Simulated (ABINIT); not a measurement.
Here is an ABINIT 10.8.3 (patched build) calculation.

File run.abi:

```
# Datasets
ndtset 3

# Pseudopotentials
pp_dirpath "./"
pseudos "Rh.upf, Ni.upf"

# Structure
acell 4.3827739351 4.3827739351 4.3827739351 Angstrom
rprim
     0.2998394075     0.1731123627     0.9381516080
    -0.2998394075     0.1731123627     0.9381516080
     0.0000000000    -0.3462247253     0.9381516080
ntypat 2
znucl 45 28
natom 2
typat 1 2
xred
            1/2            1/2            1/2
            0.0            0.0            0.0

# Plane-wave basis
ecut 52.0

# k points
ngkpt 12 12 12
nshiftk 1
shiftk 0.0 0.0 0.0
istwfk *1

# Exchange and correlation
ixc -116133

# Bands and occupations
occopt 3
tsmear 0.2 eV

# Spin
nsppol 2
spinat
     0.0000000000     0.0000000000     0.6000000000
     0.0000000000     0.0000000000     1.0000000000

# SCF cycle
nstep 80

# Output
iomode 3
prteig 0
prtebands 0

# Dataset 1: ground state
nband1 22
tolvrs1 1.0e-12
prtden1 1
prtwf1 0
kptopt1 1

# Dataset 2: empty bands at fixed density
iscf2 -3
getden2 1
nband2 28
nbdbuf2 4
tolwfr2 1.0e-12
nstep2 120
prtden2 0
kptopt2 1

# Dataset 3: wave functions and velocity matrix elements in the full zone
optdriver3 8
wfk_task3 "wfk_optics_fullbz"
getwfk3 2
nband3 24
kptopt3 1
prtevk3 1
inclvkb3 2
```

Contents of optic.abi:

```
&FILES
 ddkfile_1 = 'runo_DS3_1_EVK.nc',
 ddkfile_2 = 'runo_DS3_2_EVK.nc',
 ddkfile_3 = 'runo_DS3_3_EVK.nc',
 wfkfile = 'runo_DS3_WFK.nc'
/
&PARAMETERS
 broadening = 0.007350,
 domega = 0.002,
 maxomega = 0.8,
 scissor = 0.000000,
 tolerance = 0.002
/
&COMPUTATIONS
 num_lin_comp = 2,
 lin_comp = 11,33,
 num_nonlin_comp = 0
/
```

Potentials or basis: PseudoDojo NC SR PBEsol v0.4 stringent.

Run with:

```sh
$ mpirun --bind-to none -np 4 abinit run.abi > log 2>&1
$ optic optic.abi > optic.log 2>&1
```

Q: Estimate the band gap on the k mesh.

A: None (metal or under the smearing width).

Q: What does it give for the pressure?

A: -1.4 GPa.

Q: What does it give for the net moment?

A: 0.00 μB per cell.

Dielectric function (mean over the directions given):
| energy (eV) | real part | imaginary part |
| --- | --- | --- |
| 0.33 | 102.79 | 177.45 |
| 0.98 | -7.71 | 57.04 |
| 1.63 | -8.03 | 31.47 |
| 2.29 | -7.83 | 21.21 |
| 2.94 | -7.84 | 12.40 |
| 3.70 | -4.38 | 7.85 |
| 4.35 | -3.07 | 6.11 |
| 5.01 | -2.21 | 4.90 |
| 5.66 | -1.05 | 4.24 |
| 6.31 | -0.65 | 4.14 |
| 7.08 | -0.67 | 3.01 |
| 7.73 | -0.36 | 2.57 |
| 8.38 | 0.54 | 2.26 |
| 9.03 | 0.59 | 2.72 |
| 9.69 | 0.47 | 2.53 |
| 10.45 | 0.50 | 2.32 |
| 11.10 | 0.57 | 2.04 |
| 11.76 | 0.85 | 2.16 |
| 12.41 | 0.94 | 2.09 |
| 13.06 | 0.97 | 2.42 |
| 13.82 | 0.81 | 2.39 |
| 14.48 | 0.64 | 2.27 |
| 15.13 | 0.67 | 2.20 |
| 15.78 | 0.35 | 2.16 |
| 16.44 | 0.40 | 1.93 |
| 17.20 | 0.38 | 1.81 |
| 17.85 | 0.48 | 1.69 |
| 18.50 | 0.67 | 1.69 |
| 19.16 | 0.83 | 1.83 |
| 19.92 | 0.75 | 2.29 |

Caveat: the intraband (Drude) term is left out; small starting moments can end in a higher magnetic state in this program; spectra need much finer meshes, so this one isn't converged; independent-particle spectra lack excitons.

The ABINIT run behind this (2 atoms in its input) needed 22 min on 4 MPI ranks of Intel Xeon Platinum 8559C (Emerald Rapids). The host was shared with other jobs.
